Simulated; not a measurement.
Put InP in P-6m2 (No. 187): In on 1a; P on 1f. A trial structure of InP was built thus: species swapped into a database cell of WC, with In on the W sites and P on the C sites.

Computed with an electronic-structure code, DFT PBE, scalar-relativistic, plane waves, PAW. Cutoff 420 eV, Γ-centred mesh, Gaussian smearing, no spin polarisation.

Energies over the elements count from the elements' standard structures at the same level, with no fitted energy shifts. The references include black phosphorus.

Question: Predict the relaxed structure.

Answer:

Space group P-6m2 (No. 187). a = 3.850 Å, b = 3.850 Å, c = 3.440 Å, α = 90.00°, β = 90.00°, γ = 120.00°
```tsv
atom	site	symmetry	x	y	z
In	1a	-6m2	0.0000	0.0000	0.0000
P	1f	-6m2	0.6667	0.3333	0.5000
```

It has the tungsten carbide type. In has 6 P at 2.81 Å; P has 6 In at 2.81 Å. Another local minimum with the same sites may exist.

Question: And its energy and gap?

Answer: The formation energy is +0.16 eV/atom and the gap on the 18×18×16 mesh of the 2-atom cell is 0 eV (a metal). It can't be a ground state, since the elements alone are lower.

The last run used Gaussian smearing of 0.10 eV. The reference form of P is held partly by dispersion forces, which this level lacks. A structure relaxed within its symmetry needn't be a true minimum. Another cell of InP relaxed alike, in F-43m (a cell as deposited in COD), lies 0.41 eV/atom lower, so this cell isn't the stable form at this level.

Wall time of the runs with 2 atoms in the input, where recorded: PBE single point, 1.3 s; PBE cell relaxation (3 runs), 6.3 to 94 s each. They ran on one thread of AMD EPYC 7R43 (Zen 3). Launch command: `dft run input.yaml --threads 1 --pin off --max-ram 2560MiB --backend cpu --events-out ev --progress --plain --runs-dir out`. This isn't a like-for-like benchmark. The hosts were shared with other jobs. The program was a development build.
